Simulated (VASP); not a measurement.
Runs of VASP 6.6.1 on FeAgO2. The structure is trigonal, space group R-3m (No. 166). The conventional cell has a = 3.039 Å, b = 3.039 Å, c = 18.590 Å, α = 90.00°, β = 90.00°, γ = 120.00°. Fe (site symmetry -3m) has 6 O at 2.04 Å as nearest neighbours. Ag (site symmetry -3m) has 2 O at 2.07 Å as nearest neighbours. Around O (site symmetry 3m) lie 3 Fe at 2.04 Å and 1 Ag at 2.07 Å. 

```tsv
potentials or basis	k mesh	cutoff (eV)	gap on the mesh (eV)	pressure (GPa)	moment (μB)	largest force (eV/Å)
VASP PAW PBE potentials, release 64 (Fe, Ag, O)	9 × 9 × 9	700	0.91	(b)	5.00	0.13
VASP PAW PBE potentials, release 64 (Fe_sv, Ag_pv, O)	9 × 9 × 9	600	0.85	(a)	5.00	0.04
VASP PAW PBE potentials, release 64 (Fe, Ag, O)	9 × 9 × 9	500	0.91	-2.9	5.00	0.13
VASP PAW PBE potentials, release 64 (Fe, Ag, O)	13 × 13 × 13	520	0.88	-2.9	5.00	0.13
```

Alike in all rows: task electric field gradients; level PBEsol+U; spin collinear, ferromagnetic start; Fe d U = 4.0 eV; cell as given; smearing fermi-dirac 0.02 eV.

Task: Estimate the missing entries.

Result: (a) -2.1; (b) -3.0.

Caveats: the PAW data sets were made with another functional, which shifts forces and pressure a little; an odd mesh through Γ misses points on the zone boundary, where band edges often lie; a cell with one magnetic atom can't hold antiferromagnetic order, which such compounds often take.

A k mesh can miss the band edges, and the runs leave out spin-orbit coupling on Ag.

The runs don't all hold the same shells in valence.

Time and hardware: 4 timed runs behind this (inputs of 4 atoms) took 9.1 to 20 min of wall time each, on one MPI rank of Intel Xeon Platinum 8488C (Sapphire Rapids). Launch command: `mpirun -np 1 vasp_std > vasp.out`. The hosts were shared with other jobs, which can slow a run.
